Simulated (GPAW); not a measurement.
WO3:

```
W O
1.0
     3.80620    0.00000    0.00000
     0.00000    3.80620    0.00000
     0.00000    0.00000    3.80620
W O
1 3
Direct
  0.00000 0.00000 0.00000
  0.50000 0.00000 0.00000
  0.00000 0.50000 0.00000
  0.00000 0.00000 0.50000
```

The cell comes from a database or a generator and needn't be the stable form of this composition.

Program: GPAW 26.7.0. Alike in all runs: potentials or basis GPAW PAW data sets (gpaw-data 1.2.1), pw; no spin polarisation; cell as given; k mesh 6 × 6 × 6; cutoff (eV) 600.

Order these runs on this cell by their band gap on the k mesh, lowest first.
A. level PBE; smearing fermi-dirac 0.05 eV; maxiter 120
B. level PBE+U; U W d U = 4.0 eV; smearing fermi-dirac 0.001 eV; response ecut 80 eV; maxiter 150; response k mesh 11 × 11 × 11; response bands 56; kernels ["RPA"]
C. level PBE+U; U W d U = 6.0 eV; smearing fermi-dirac 0.001 eV; response ecut 80 eV; maxiter 150; response k mesh 11 × 11 × 11; response bands 56; kernels ["RPA"]

A (0.61 eV), B (1.05 eV), C (1.35 eV).

Caveats: spin-orbit coupling is left out, which moves the levels of the heavy elements; the long-wavelength limit can be off by several per cent where d states take part (some runs); response on these states lacks terms of the Hamiltonian (some runs); an odd mesh through Γ misses points on the zone boundary, where band edges often lie (some runs).

Run times: 3 timed runs behind this (inputs of 4 atoms) needed 16 s to 3.2 min of wall time each, on one thread of Arm Neoverse V1 or Intel Xeon Platinum 8581C (Emerald Rapids). Among them: PBE single point, 16 s. The hosts were shared with other jobs, which can slow a run.
